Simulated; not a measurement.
Set up this calculation, as the native input.

| Item | Value |
| --- | --- |
| Task | relaxation of cell and atoms |
| Functional | PBEsol |
| Potentials or basis | all-electron LAPW, scalar-relativistic |
| Basis error allowed | 0.001 eV/atom |
| k mesh | 9 × 9 × 5 |
| Occupations | fermi-dirac, width 0.05 eV |
| Spin | no spin polarisation |
| Target pressure | 30 GPa |

Crystal: Zr.

```
CELL_PARAMETERS angstrom
3.23200 0.00000 0.00000
-1.61600 2.79899 0.00000
0.00000 0.00000 5.14700
ATOMIC_POSITIONS crystal
Zr 0.66667 0.33333 0.75000
Zr 0.33333 0.66667 0.25000
```

These files were run (other wordings do the same):

input.yaml

```yaml
crystal:
  lattice:
    - [3.232, 0.0, 0.0]
    - [-1.616, 2.798994105, 0.0]
    - [0.0, 0.0, 5.147]
  atoms:
    - { symbol: Zr, position: [0.6666666667, 0.3333333333, 0.75] }
    - { symbol: Zr, position: [0.3333333333, 0.6666666667, 0.25] }
kpoints:
  mp_grid: { grid: [9, 9, 5] }
scf:
  occupations: { method: fermi_dirac, width: 0.05 }
hamiltonian:
  xc: pbesol
  pseudopotentials: { kind: all_electron, lapw: { basis_error: 0.001 } }
output:
  forces: true
  stress: true
relax:
  f_tol: 0.005
  max_steps: 60
  cell: { p_target: 30 }
```

Potentials or basis: all-electron LAPW, scalar-relativistic.

Command:

```bash
$ dft run input.yaml --threads 1 --pin off --max-ram 3072MiB --backend cpu --events-out ev --progress --plain --runs-dir out
```

Results of the run:

```
Relaxed volume                                         : 18.10 Å³/atom
Relaxed cell                                           : a = 2.931 Å, b = 2.931 Å, c = 4.864 Å, α = 90.00°, β = 90.00°, γ = 120.00°
Space group after relaxing (to 0.05 Å)                 : P6_3/mmc (No. 194)
Energy change on relaxing (the enthalpy is what falls) : +340.0 meV/atom
Ionic steps                                            : 7
Pressure after relaxing                                : 30.0 GPa
```

Caveat: the volume moved by over 15 %.

Wall time 36 s on 1 thread of Arm Neoverse V2 (shared host), peak memory 0.29 GiB.
